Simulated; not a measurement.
Input and command of a plane-wave DFT calculation:

```yaml
crystal:
  lattice:
    - [0.0, 3.7174317322, 3.7174317322]
    - [3.7174317322, 0.0, 3.7174317322]
    - [3.7983554162, 3.7983554162, -0.080923684]
  atoms:
    - { symbol: Sc, position: [0.5, 0.5, 0.5] }
    - { symbol: Sc, position: [0.75, 0.75, 0.75] }
    - { symbol: Al, position: [0.125, 0.125, 0.125] }
    - { symbol: Al, position: [0.625, 0.125, 0.125] }
    - { symbol: Al, position: [0.125, 0.625, 0.125] }
    - { symbol: Al, position: [0.125, 0.125, 0.625] }
basis:
  ecutwfc: 420
kpoints:
  mp_grid: { grid: [8, 8, 8] }
hamiltonian:
  xc: pbe
scf:
  occupations: { method: gaussian, width: 0.1 }
output:
  forces: true
  stress: true
  eigenvalues: true
relax:
  adjacent_minimum: "off"
  f_tol: 0.008
  max_steps: 40
  cell: { stress_tol: 0.015, fix: [a, b, gamma] }
```

```bash
dft run input.yaml --threads 1 --pin off --max-ram 2560MiB --backend cpu --events-out ev --progress --plain --runs-dir out
```

Processor: Intel(R) Xeon(R) Processor @ 2.50GHz (Skylake/Cascade Lake), 1 thread, on a host shared with other jobs.

Question: How long does it run, and how much memory does it take?

Answer: About 83 s on 1 thread of Intel(R) Xeon(R) Processor @ 2.50GHz (Skylake/Cascade Lake) (shared host), peak memory 0.47 GiB. It solves 23 bands at 65 k points (the mesh reduced by the symmetry that the task leaves, which can be less than the crystal's) with about 2067 plane waves (on the last cell), in 27 SCF iterations over 4 ionic steps.
